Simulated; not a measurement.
**Ideal shear of a crystal plane in ScAl3**

Computed with DFT PBEsol, scalar-relativistic, plane waves, PAW. Settings: plane waves to 420 eV, k-mesh 12×12×4 (Γ-centred), Gaussian smearing 0.15 eV. No spin polarisation. Energies are free energies at this smearing, counted from the undisturbed cell; pressure is positive in compression.

The undisturbed cell (relaxed at this level; it needn't be the usual structure):

```xyz
12
Lattice="0.0000 -4.0713 0.0000 0.0000 0.0000 -4.0713 12.2139 0.0000 0.0000" Properties=species:S:1:pos:R:3 pbc="T T T"
Sc    3.0533    0.0000    0.0000
Sc    7.1246    0.0000    0.0000
Sc   11.1959    0.0000    0.0000
Al    1.0176    0.0000   -2.0356
Al    5.0889    0.0000   -2.0356
Al    9.1602    0.0000   -2.0356
Al    3.0533   -2.0356   -2.0356
Al    7.1246   -2.0356   -2.0356
Al   11.1959   -2.0356   -2.0356
Al    1.0176   -2.0356    0.0000
Al    5.0889   -2.0356    0.0000
Al    9.1602   -2.0356    0.0000
```

The cut lies on the cell's a–b face, a (1 0 0) plane (indices in the standard cell, whose axes needn't be the Cartesian ones shown) of area 16.58 Å², between layers 2.04 Å apart. Vector c is tilted by f times 1·a − 1·b (length 5.758 Å) with the atoms' Cartesian places fixed: one unrelaxed fault a cell. The traction is dγ/du, the slope of γ against the slip u in Å. Some rows repeat others by symmetry and weren't run.

```csv
f,γ (mJ/m²),traction (GPa)
0.0000,0,0.0
0.0833,404,15.7
0.1667,1281,17.6
0.2500,1837,4.1
0.3333,1633,-11.9
0.4167,934,-13.6
0.5000,574,0.0
0.5833,934,13.6
0.6667,1633,11.9
0.7500,1837,-4.1
0.8333,1281,-17.6
0.9167,404,-15.7
```

Read off the first barrier and the stress needed to climb it, and compare with Frenkel's sinusoid.

The traction changes sign between f = 0.250 and 0.333, so by linear interpolation the first maximum lies at f = 0.271, a slip of 1.56 Å, with γ ≈ 1860 mJ/m², which stands in for the unstable fault energy γ_us, and the steepest sampled slope before it is 17.6 GPa. A sinusoid γ = γ_us sin²(πu/λ) with its maximum there has λ = 3.12 Å and a largest slope πγ_us/λ = 18.7 GPa (1 mJ/m² per Å = 0.01 GPa).

Is there a metastable fault on this line?

The samples dip to a local minimum of 574 mJ/m² at f = 0.500. If it survives relaxation and slip across the line, it is a planar fault that lets a dislocation split into partials, more widely the lower its energy (an antiphase boundary, where the slip puts unlike atoms in each other's places).

The cut is rigid; relaxing the faces lowers these energies and usually the stresses.

In a metal these slopes depend on the k mesh and the smearing.

Cost: 7 runs of about 15 core-minutes in all, on Arm Neoverse V1 (shared hosts).